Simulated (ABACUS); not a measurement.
# AlAs (F-43m) in ABACUS: equation of state

Aim: energy against volume of AlAs in PBEsol, for its equilibrium volume and stiffness.

Program: ABACUS 3.10.1. These are calculated values, not measurements. Logs are shortened: lines on timing, memory, paths and dates and some standing lists are left out, and cuts for length are marked.

**1. Starting point**

It takes space group F-43m (No. 216, cubic). The conventional cell has a = 5.661 Å, b = 5.661 Å, c = 5.661 Å, α = 90.00°, β = 90.00°, γ = 90.00°. As (site symmetry -43m) is surrounded by 4 Al at 2.45 Å. Around Al (site symmetry -43m) lie 4 As at 2.45 Å.

**2. Equation of state, PBEsol, 21.31 Å³/atom (volume scaled by 0.94)**

The input, INPUT:

```
INPUT_PARAMETERS
suffix              AlAs
calculation         scf
basis_type          pw
pseudo_dir          ./
symmetry            1
dft_functional      pbesol
ecutwfc             84
pseudo_rcut         7
nspin               1
nbands              13
ks_solver           dav
smearing_method     fd
smearing_sigma      0.00367493
scf_thr             1e-08
scf_nmax            100
mixing_type         broyden
mixing_beta         0.7
cal_force           1
cal_stress          1
kpar                4
```

The input, STRU:

```
ATOMIC_SPECIES
As 74.9216 As.upf
Al 26.9815 Al.upf

LATTICE_CONSTANT
1.8897261246

LATTICE_VECTORS
0.0000000000 2.7726205221 2.7726205221
2.7726205221 0.0000000000 2.7726205221
2.7726205221 2.7726205221 0.0000000000

ATOMIC_POSITIONS
Direct

As
0.0
1
0.7500000000 0.7500000000 0.7500000000 1 1 1

Al
0.0
1
0.0000000000 0.0000000000 0.0000000000 1 1 1
```

The input, KPT:

```
K_POINTS
0
Gamma
8 8 8 0 0 0
```

Potentials or basis: PseudoDojo NC SR 0.4.1 PBEsol standard, plane waves.

Started as:

```console
$ OMP_NUM_THREADS=1 mpirun -np 4 abacus > log
```

running log:

```text
ABACUS v3.10.1

               Atomic-orbital Based Ab-initio Computation at UStc

 ------------------------------------------------------------------------------------

 READING GENERAL INFORMATION
                           global_out_dir = OUT.AlAs/
                           global_in_card = INPUT
                               pseudo_dir = ./
                              orbital_dir =
                                    DSIZE = 4
                                    GSIZE = 1

 READING UNITCELL INFORMATION
                                    ntype = 2
                  lattice constant (Bohr) = 1.88973
              lattice constant (Angstrom) = 1

 READING ATOM TYPE 1
                               atom label = As
                      L=0, number of zeta = 1
                      L=1, number of zeta = 1
                      L=2, number of zeta = 1
             number of atom for this type = 1

 READING ATOM TYPE 2
                               atom label = Al
                      L=0, number of zeta = 1
                      L=1, number of zeta = 1
                      L=2, number of zeta = 1
             number of atom for this type = 1

                        TOTAL ATOM NUMBER = 2
DIRECT COORDINATES
    atom                   x                   y                   z     mag                  vx                  vy                  vz
taud_As1            0.7500000000        0.7500000000        0.7500000000  0.0000        0.0000000000        0.0000000000        0.0000000000
taud_Al1            0.0000000000        0.0000000000        0.0000000000  0.0000        0.0000000000        0.0000000000        0.0000000000

                          Volume (Bohr^3) = 287.672
                             Volume (A^3) = 42.6286

 Lattice vectors: (Cartesian coordinate: in unit of a_0)
                   +0            +2.77262            +2.77262
             +2.77262                  +0            +2.77262
             +2.77262            +2.77262                  +0
 Reciprocal vectors: (Cartesian coordinate: in unit of 2 pi/a_0)
            -0.180335           +0.180335           +0.180335
            +0.180335           -0.180335           +0.180335
            +0.180335           +0.180335           -0.180335
 The esolver type has been set to : ksdft_pw

                PAO radial cut off (Bohr) = 7

 Read in pseudopotential file is As.upf
                     pseudopotential type = NC
          exchange-correlation functional = PBESOL
                 nonlocal core correction = 1
                        valence electrons = 15
                                     lmax = 2
                           number of zeta = 3
                     number of projectors = 6
                           L of projector = 0
                           L of projector = 0
                           L of projector = 1
                           L of projector = 1
                           L of projector = 2
[... 213 lines left out ...]
WARNING: norm of atomic wavefunction # 2 of atomic type Al is 0.98516, renormalized

 -------------------------------------------
 SELF-CONSISTENT
 -------------------------------------------
                                 init_chg = atomic

 PW ALGORITHM --------------- ION=   1  ELEC=   1--------------------------------
 Notice: Threshold on eigenvalues was too large.
 hsover_error=0.18 > DRHO=0.0625723
 Origin diag ethr = 0.01
 New diag ethr = 0.000347624

 Density error is 0.062223138277
                          Error Threshold = 0.000347624142451
----------------------------------------------------------
     Energy           Rydberg                 eV
----------------------------------------------------------
 E_KohnSham     -216.5598877007      -2946.4484309702
 E_Harris       -214.6755625708      -2920.8108723189
 E_Fermi        0.5435636009         7.3955621977
----------------------------------------------------------
[... 63 lines left out ...]
 Density error is 8.03712407632e-10
                          Error Threshold = 7.28831659656e-11
----------------------------------------------------------
     Energy           Rydberg                 eV
----------------------------------------------------------
 E_KohnSham     -216.5662328177      -2946.5347607155
 E_KS(sigma->0) -216.5662328141      -2946.5347606665
 E_Harris       -216.5665220997      -2946.5386965987
 E_band         -18.7850437366       -255.5836319965
 E_one_elec     -131.5040511315      -1789.2044054720
 E_Hartree      73.4678312947        999.5811253100
 E_xc           -49.2606745326       -670.2258609674
 E_Ewald        -109.2693384410      -1486.6856194882
 E_entropy(-TS) -0.0000000072        -0.0000000979
 E_descf        0.0000000000         0.0000000000
 E_exx          0.0000000000         0.0000000000
 E_Fermi        0.5676113602         7.7227487476
----------------------------------------------------------

 charge density convergence is achieved
 final etot is -2946.5347607 eV
 EFERMI = 7.7227487476 eV

 STATE ENERGY(eV) AND OCCUPATIONS    NSPIN == 1
 1/8 kpoint (Cartesian) = 0.0000 0.0000 0.0000 (3719 pws)
       1       -27.3781     0.00390625
       2       -27.3781     0.00390625
       3       -27.3781     0.00390625
       4       -27.3628     0.00390625
       5       -27.3628     0.00390625
       6       -5.14726     0.00390625
       7        7.10910     0.00390623
       8        7.10910     0.00390623
       9        7.10910     0.00390623
      10        9.54815    5.45209e-19
      11        11.4843    8.29972e-36
      12        11.4843    8.29972e-36
      13        11.4843    8.29972e-36
[... 61 lines left out ...]
 6/8 kpoint (Cartesian) = 0.0000 0.0000 0.045084 (3747 pws)
       1       -27.3782      0.0234375
       2       -27.3777      0.0234375
       3       -27.3777      0.0234375
       4       -27.3630      0.0234375
       5       -27.3627      0.0234375
       6       -4.92631      0.0234375
       7        5.74013      0.0234375
       8        6.56834      0.0234375
       9        6.56834      0.0234375
      10        10.7850    5.90597e-29
      11        10.9548    1.98113e-30
      12        12.3507    1.48733e-42
      13        12.3507    1.48733e-42

[... levels at 2 further k points ...]

------------------------------------------------------------------------------------------
 TOTAL-FORCE (eV/Angstrom)
------------------------------------------------------------------------------------------
                       As1         0.0000000000         0.0000000000         0.0000000000
                       Al1         0.0000000000         0.0000000000         0.0000000000
------------------------------------------------------------------------------------------

----------------------------------------------------------------
 TOTAL-STRESS (KBAR)
----------------------------------------------------------------
        57.3717720772        -0.0000000000         0.0000000000
        -0.0000000000        57.3717720772         0.0000000000
        -0.0000000000         0.0000000000        57.3717720772
----------------------------------------------------------------
 TOTAL-PRESSURE: 57.371772 KBAR

 --------------------------------------------
 !FINAL_ETOT_IS -2946.5347607154935758 eV
 --------------------------------------------
```

stdout:

```text
ABACUS v3.10.1

               Atomic-orbital Based Ab-initio Computation at UStc

%%%%%%%%%%%%%%%%%%%%%%%%%%%%%%%%%%%%%%%%%%%%%%%%%%%%%%%%%%%%%%%%%%%%%%%%%%%%%%%%%%%%%%%%%%%%%%%%%%%%%%%%%
 Warning: the number of valence electrons in pseudopotential > 5 for As: [Ar] 3d10 4s2 4p3
[... 33 lines left out ...]
 TOTAL-STRESS (KBAR)
----------------------------------------------------------------
        57.3717720772        -0.0000000000         0.0000000000
        -0.0000000000        57.3717720772         0.0000000000
        -0.0000000000         0.0000000000        57.3717720772
----------------------------------------------------------------
 TOTAL-PRESSURE: 57.371772 KBAR
```

Wall time 4.5 s (4 MPI ranks of AMD EPYC 9R45 (Zen 5), shared host); peak memory 0.36 GiB.

What came out:

```yaml
Free_energy: -2946.5348 eV
Pressure: 5.7 GPa
Band_gap_on_the_k_mesh: 1.21 eV, indirect (least direct gap 2.44 eV)
```

**3. Equation of state, PBEsol, 21.77 Å³/atom (volume scaled by 0.96)**

INPUT is that of step 2.

STRU: that of step 2 with these lines changed.

```diff
@@ -8,5 +8,5 @@
 LATTICE_VECTORS
-0.0000000000 2.7726205221 2.7726205221
-2.7726205221 0.0000000000 2.7726205221
-2.7726205221 2.7726205221 0.0000000000
+0.0000000000 2.7921466621 2.7921466621
+2.7921466621 0.0000000000 2.7921466621
+2.7921466621 2.7921466621 0.0000000000
```

KPT is that of step 2.

Potentials or basis: PseudoDojo NC SR 0.4.1 PBEsol standard, plane waves.

Started as:

```console
$ OMP_NUM_THREADS=1 mpirun -np 4 abacus > log
```

It took 4.3 s on 4 MPI ranks of AMD EPYC 9R45 (Zen 5), shared host; peak memory 0.36 GiB.

Results (log left out):

| Quantity | Value |
| --- | --- |
| Free energy | -2946.5618 eV |
| Pressure | 3.8 GPa |
| Band gap on the k mesh | 1.25 eV, indirect (least direct gap 2.27 eV) |

**4. Equation of state, PBEsol, 22.22 Å³/atom (volume scaled by 0.98)**

INPUT is that of step 3.

STRU: that of step 3 with these lines changed.

```diff
@@ -8,5 +8,5 @@
 LATTICE_VECTORS
-0.0000000000 2.7921466621 2.7921466621
-2.7921466621 0.0000000000 2.7921466621
-2.7921466621 2.7921466621 0.0000000000
+0.0000000000 2.8114034545 2.8114034545
+2.8114034545 0.0000000000 2.8114034545
+2.8114034545 2.8114034545 0.0000000000
```

KPT is that of step 3.

Started as:

```console
$ OMP_NUM_THREADS=1 mpirun -np 4 abacus > log
```

Wall time 4.4 s (4 MPI ranks of AMD EPYC 9R45 (Zen 5), shared host); peak memory 0.36 GiB.

Results (log left out):

| Property | Result |
| --- | --- |
| Free energy | -2946.5784 eV |
| Pressure | 2.1 GPa |
| Band gap on the k mesh | 1.29 eV, indirect (least direct gap 2.11 eV) |

**5. Equation of state, PBEsol, 22.67 Å³/atom**

INPUT is that of step 4.

STRU: that of step 4 with these lines changed.

```diff
@@ -8,5 +8,5 @@
 LATTICE_VECTORS
-0.0000000000 2.8114034545 2.8114034545
-2.8114034545 0.0000000000 2.8114034545
-2.8114034545 2.8114034545 0.0000000000
+0.0000000000 2.8304000000 2.8304000000
+2.8304000000 0.0000000000 2.8304000000
+2.8304000000 2.8304000000 0.0000000000
```

KPT is that of step 4.

Started as:

```console
$ OMP_NUM_THREADS=1 mpirun -np 4 abacus > log
```

Wall time 4.5 s (4 MPI ranks of AMD EPYC 9R45 (Zen 5), shared host); peak memory 0.36 GiB.

It converged, with:

```yaml
Free_energy: -2946.5857 eV
Pressure: 0.5 GPa
Band_gap_on_the_k_mesh: 1.33 eV, indirect (least direct gap 1.95 eV)
```

(Part 1 of 2 ends here.)
